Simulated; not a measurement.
## Fermi surface of TiGa (P4/mmm)

```
CELL_PARAMETERS angstrom
2.77852 0.00000 0.00000
0.00000 2.77852 0.00000
0.00000 0.00000 3.91390
ATOMIC_POSITIONS crystal
Ti 0.50000 0.50000 0.50000
Ga 0.00000 0.00000 0.00000
```

Level of theory, where no other is named: PBEsol, all-electron LAPW, scalar-relativistic. k mesh 12×12×8, fine mesh 20×20×16, Fermi-Dirac smearing of 0.080 eV, basis error target 1 meV/atom. The cell was relaxed by PAW under this functional. This phase needn't be the one found at ambient conditions.

Levels and slopes are solved on a 20×20×16 mesh, and each state is taken as quadratic over its cell.

(1) What is the density of states at the Fermi level, and which bare Sommerfeld coefficient follows?

(2) What Drude plasma energy and σ/τ do the band velocities give?

(3) Which bands cross the Fermi level, and what do they carry?

(4) Map the plane k₃ = 1/2 of the mesh: how many bands lie under the Fermi level at each point, counted from the least on the plane?

(5) On PAW files the program sums the optical response inside the mesh cells, interband lines and its own Drude term. Where does ε₁ rise through zero (a sharp plasmon if ε₂ is small there), and how much light is reflected?

(6) What does PAW give for the same cell?

Answers

(1) N(E_F) = 0.671 states/eV/atom (both spins), so γ = (π²/3) k_B² N(E_F) = 1.58 mJ/(mol-atom K²) without electron-phonon or spin-fluctuation enhancement.

(2) (ħω_p,α)² = (e²/ε₀VN_k) Σ_nkσ (∂E/∂k_α)² δ(E − E_F) gives ħω_p = (5.31, 5.31, 4.41) eV along x, y, z, and σ/τ = ε₀ω_p² = 5.76×10²⁰ Ω⁻¹m⁻¹s⁻¹ along x. Weighted by the density of states, the mean Fermi speed is 0.449×10⁶ m/s; the surface has an area of 16.3 Å⁻² for each spin direction.

(3) 

```tsv
band	filled part	N (states/eV/cell)	speed (10⁶ m/s)	5th to 95th percentile	area (Å⁻²)	filling
1	0.50	1.33	0.45	0.29 to 0.69	16.2	partly filled
```

(4) k₁ runs to the right and k₂ upwards, each from −½ to ½ with 0 in the middle (the axes needn't be at right angles):
```
10000001111111000000
00000001111111000000
00000000111110000000
00000000111110000000
00000000111110000000
00000000000000000000
11100000000000000011
11111100000000011111
11111100000000011111
11111100000000011111
11111100000000011111
11111100000000011111
11100000000000000011
00000000000000000000
00000000111110000000
00000000111110000000
00000000111110000000
00000001111111000000
10000001111111000000
11000001111111000001
```

(5) 

```json
{
  "Fine mesh": "20, 20, 16",
  "Window top": "30 eV",
  "Line width": "0.2 eV",
  "Drude damping": "0.03 eV",
  "ε₁ rises through zero at x": "1.25, 4.04, 15.34 eV",
  "ε₂ there x": "20.63, 11.96, 0.38",
  "ε₁ rises through zero at z": "0.71, 1.85, 15.12 eV",
  "ε₂ there z": "22.35, 17.56, 0.46",
  "Plasma energy (x, y, z)": "5.218, 5.218, 4.356 eV",
  "Reflectivity at 1 eV, x-polarised": "0.6153",
  "Reflectivity at 2 eV, x-polarised": "0.4835",
  "Reflectivity at 3 eV, x-polarised": "0.4698"
}
```

The plasma energy here is the program's own sum at the run's smearing; it differs from the value above by up to 2 %, through mesh and smearing.

(6) N(E_F) = 0.671 states/eV/atom and ħω_p,x = 5.29 eV.

Limits of these numbers: filled d bands lie too high at this level, so their transitions start too early; these sums move with the mesh, by several per cent and more for small sheets; frozen-core PAW files fitted under PBE, their cores solved anew for the functional of the run.

Of two timed runs behind this (PBEsol band structure; inputs of 2 atoms), the shorter took 2.6 min of wall time and the longer 5.8 min, on one thread of Arm Neoverse V2. Launch command: `dft run input.yaml --threads 1 --pin off --max-ram 3072MiB --backend cpu --events-out ev --progress --plain --runs-dir out`. The hosts were shared, so the times are rough. The program was a development build.
